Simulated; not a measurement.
## TmCd: equation of state with PBE

Crystal: TmCd.

```
Tm Cd
1.0
     3.64500    0.00000    0.00000
     0.00000    3.64500    0.00000
     0.00000    0.00000    3.64500
Tm Cd
1 1
Cartesian
  1.8225 1.8225 1.8225
  0.0000 0.0000 0.0000
```

```json
{"Program": "unnamed code", "Task": "equation of state", "Functional": "PBE", "Potentials or basis": "built-in PAW", "Cutoff": "420 eV", "Density cutoff": "1680 eV", "k mesh": "7 × 7 × 7", "Occupations": "fermi-dirac, width 0.05 eV", "Spin": "collinear spin, ferromagnetic start", "Starting moments": "[2.0, 0.0] μB"}
```

The equilibrium volume is outside the volumes run.

Energy against volume, from the lowest point:
```
volume (Å³/atom)  energy (meV/atom)
          22.761             113.24
          23.245              82.32
          23.730              57.95
          24.214              37.94
          24.698              21.88
          25.182               9.34
          25.667               0.00
```

All runs of the series together: 76 s on 2 threads of Intel(R) Xeon(R) CPU @ 2.60GHz (Ice Lake), with other jobs on the host.

Caveat: without U or exact exchange the f levels are misplaced, which can close gaps and shift moments and volumes. The state reached can hang on the start; a lower one may exist.
